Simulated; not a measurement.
Cancellation of cutoff errors in Al2Ru

Level of theory: DFT PBE, scalar-relativistic, plane waves, PAW.

```
CELL_PARAMETERS angstrom
-1.56042 1.56042 4.22181
1.56042 -1.56042 4.22181
1.56042 1.56042 -4.22181
ATOMIC_POSITIONS crystal
Al 0.65920 0.65920 0.00000
Al 0.34080 0.34080 0.00000
Ru 0.00000 0.00000 0.00000
```

| Quantity | Value |
| --- | --- |
| Γ-centred k-mesh | 18×18×18 |
| occupation rule | Gaussian smearing, 0.1 eV |
| spin treatment | unpolarised |

A second cell has all atoms moved and the lattice slightly strained:

```yaml
crystal:
  lattice:
    - [-1.58076, 1.59698, 4.25582]
    - [1.54638, -1.54672, 4.22454]
    - [1.56145, 1.52740, -4.23725]
  atoms:
    - { symbol: Al, position: [0.63676, 0.68697, 0.01611] }
    - { symbol: Al, position: [0.31209, 0.36472, 0.02644] }
    - { symbol: Ru, position: [0.00039, 0.99381, 0.02013] }
```

It ran on a 10×10×12 mesh, another than the first cell's, which shifts the difference by nearly the same amount at every cutoff. Both were run at several values of the cutoff; energies per atom at zero smearing, errors against the largest value (600 eV), which isn't proved converged itself.

```csv
cutoff,"error, first cell (meV)","error, second cell (meV)"
200 eV,3173.38,3184.37
250 eV,582.61,578.61
300 eV,80.16,80.35
350 eV,8.77,8.94
420 eV,1.26,1.25
```

Question: At the largest value the second cell lies 37.45 meV/atom above the first. What is the error of that difference at each value, and where does each quantity come within 1 meV/atom?

Answer: The error of the difference is the second cell's error less the first's:
```
cutoff difference (meV) its error (meV)
200 eV             48.44            10.99
250 eV             33.46            -3.99
300 eV             37.64             0.19
350 eV             37.62             0.16
420 eV             37.44            -0.01
```

No value below the largest brings the first cell's total energy within 1 meV/atom, while the difference is there from 300 eV on. Most of the error cancels, by a factor of about 180 in the median. A missing short wave mostly misdescribes the region near each nucleus, which both cells share; what doesn't cancel comes largely from the change of volume and bonding.

6 further runs of this set aren't shown.

Time and hardware: 12 timed runs behind this (PBE single point; inputs of 3 atoms) needed 5.8 to 41 s of wall time each (median 14 s), on one thread of Intel Xeon at 2.7 GHz. Launch command: `dft run input.yaml --threads 1 --pin off --max-ram 2560MiB --backend cpu --events-out ev --progress --plain --runs-dir out`. The hosts were shared, and the program was a development build.
